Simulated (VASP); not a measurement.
## TlF: single point with PBEsol

TlF:

```xyz
2
Lattice="0.0000 2.7475 3.0400 2.5900 0.0000 3.0400 2.5900 2.7475 0.0000" Properties=species:S:1:pos:R:3 pbc="T T T"
Tl    0.0000    0.0000    0.0000
F     2.5900    2.7475    3.3525
```

The cell isn't the ideal one: all F atoms moved +0.312 Å, as atom 2 along Cartesian [0 0 1].

```json
{"Program": "VASP 6.6.1", "Task": "single point", "Functional": "PBEsol", "Potentials or basis": "VASP PAW PBE potentials, release 64 (Tl_d, F)", "Cutoff": "520 eV", "k mesh": "8 × 8 × 8", "Occupations": "gaussian, width 0.05 eV", "Spin": "no spin polarisation", "Dipole correction": "no", "Further INCAR settings": "ALGO = Fast; EDIFF = 1e-06; NBANDS = 17"}
```

```json
{
 "Pressure": "0.5 GPa",
 "Largest force": "0.091 eV/Å",
 "Band gap on the k mesh": "2.01 eV, direct"
}
```

Forces in eV/Å, atoms in the order of the input:
```
Tl   0.000  0.000 -0.091
F    0.000  0.000  0.091
```

Stress tensor (GPa, compression positive):
```
 3.18  0.00  0.00
 0.00 -0.09  0.00
 0.00  0.00 -1.63
```

Levels at points of the mesh, in eV from the valence-band top:
```
           k point  band 6  band 7  band 8  band 9  band 10  band 11  band 12  band 13  band 14  band 15
(0.00, 0.00, 0.00)   -9.23   -4.93   -2.85   -2.66    -2.52     8.80     9.80    10.42    12.12    12.78
(0.50, 0.00, 0.00)   -9.23   -5.24   -2.54   -2.36     0.00     2.01     6.78     8.25    10.91    14.61
(0.50, 0.50, 0.00)   -9.18   -4.17   -3.13   -2.88    -2.33     3.19     7.71     8.09     9.55    13.61
(0.50, 0.00, 0.50)   -9.15   -3.79   -3.30   -2.98    -2.15     3.96     6.73     6.81     9.36    12.73
(0.00, 0.50, 0.50)   -9.15   -3.87   -3.19   -3.13    -1.95     4.56     6.13     6.34     8.74    12.72
```

It took 47 s on 1 thread of Intel(R) Xeon(R) Platinum 8375C CPU @ 2.90GHz (Ice Lake), with other jobs on the host, peak memory 0.21 GiB.

Caveat: the PAW data sets were made with another functional, which shifts forces and pressure a little; spin-orbit coupling is left out, which as a rule narrows the gap of such compounds by several tenths of an eV. A k mesh can miss the band edges.
